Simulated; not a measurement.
KMnF₃ (Pm-3m): one cell, several electronic states

Computed with an electronic-structure code (plane waves, PAW): PBE+U, U_eff = 4.0 eV (Dudarev form) on Mn d, fully localised double counting, scalar-relativistic datasets, 420 eV, PAW set soft_2, 5×5×5 mesh, Gaussian smearing of 0.05 eV.

```
K Mn F
1.0
     4.18690    0.00000    0.00000
     0.00000    4.18690    0.00000
     0.00000    0.00000    4.18690
K Mn F
1 1 3
Direct
  0.50000 0.50000 0.50000
  0.00000 0.00000 0.00000
  0.50000 0.00000 0.00000
  0.00000 0.50000 0.00000
  0.00000 0.00000 0.50000
```

The structure is that of a measured cell (COD), unrelaxed.

Cell and atoms stay fixed, and the cell was started in 7 ways, without spin–orbit coupling. The starts were built for 5 d electrons on Mn, a formal count that the converged states needn't keep. Starting moments of the plain starts: Mn2 5.00 μB (atoms counted from 1).

Energies count from the lowest free state found; constrained states (a lock kept on the moments, or spin off) can lie above or below free ones. A natural orbital (eigenvector of a shell's occupation matrix) is counted as filled above 0.75 (0.9 in a metal) and as partly filled from 0.35 up to that; ↑ and ↓ are the spin channels.

```csv
state,reached from,ΔE (meV/atom),gap (eV),P (GPa),cell spin moment (μB),site spin moments (μB),shell filling,Hubbard energy (eV/cell),flags
1,"from atoms, default search; from atoms, symmetry kept, no search; random orbitals: random mixtures, one electron fewer (draw 7); 3 more",0.0,2.88,4.5,5.00,Mn 4.22; F 0.06,"Mn 5↑ 0↓, 5.21 e",0.44,–
2,"random orbitals: pairs of harmonics, lower spin (3+2 electrons) (draw 8)",522.1,2.59,2.2,1.00,Mn 0.86,"Mn 3↑ 2↓, 5.28 e",0.58,–
```

The lowest free state (state 1) has 5 d electrons in filled orbitals, 5 of them unpaired, the high-spin filling, a gap of 2.88 eV and a whole-number cell moment of 5 μB, as a collinear insulator must have. Its natural occupations are Mn2 spin up: 0.99 0.99 1.00 1.00 1.00; Mn2 spin down: 0.03 0.03 0.03 0.07 0.07.

State 2 lies 522.1 meV/atom higher, or 2.61 eV per cell. It has 5 filled d spin orbitals, 1 more of one spin than of the other, a gap of 2.59 eV and a whole-number cell moment of 1 μB, as a collinear insulator must have; natural occupations Mn2 spin up: 0.03 0.08 0.99 1.00 1.00; Mn2 spin down: 0.03 0.07 0.08 1.00 1.00. On Mn2, N↑ − N↓ is 0.93 in size in state 2 against 4.77 in state 1: with fewer parallel spins, state 2 lacks part of the exchange energy behind Hund's first rule. With J = 0 the Hubbard energy is (U/2) Σ λ(1 − λ), a penalty on fractional natural occupations. The sums Σ λ(1 − λ) over the cell's shells are 0.22 for state 1 and 0.29 for state 2, which at U/2 = 2.00 eV give 0.44 and 0.58 eV per cell. Of the difference of 2.61 eV per cell, the Hubbard term gives 0.14 eV and all other terms 2.47 eV, so the Hubbard term itself makes little of it, though U shapes both states. The other terms are taken on each state's own density, so they aren't the result of a run without U.

With one Mn ion in the cell, Mn moments can't oppose each other.

In the lowest free state the fixed cell carries a pressure of 4.5 GPa (the cell is smaller than this level of theory would relax to); relaxing would change energies and could change the order of close states.

A still lower state can't be excluded. U is one value of a scan, not fitted to this compound, so the states needn't resemble the real material's. Gaps are Kohn–Sham gaps over the k-mesh alone and may be smaller between its points. Site moments are integrated in small spheres and here fall short of the shell's N↑ − N↓.

Run times: 11 timed runs behind this (inputs of 5 atoms) took 2.9 to 83 s of wall time each (median 4.2 s), on 4 threads of Arm Neoverse N1. Launch command: `dft run input.yaml --threads 4 --pin off --max-ram 6144MiB --backend cpu --events-out ev --progress --plain --runs-dir out`. The hosts were shared, and the program was a development build.
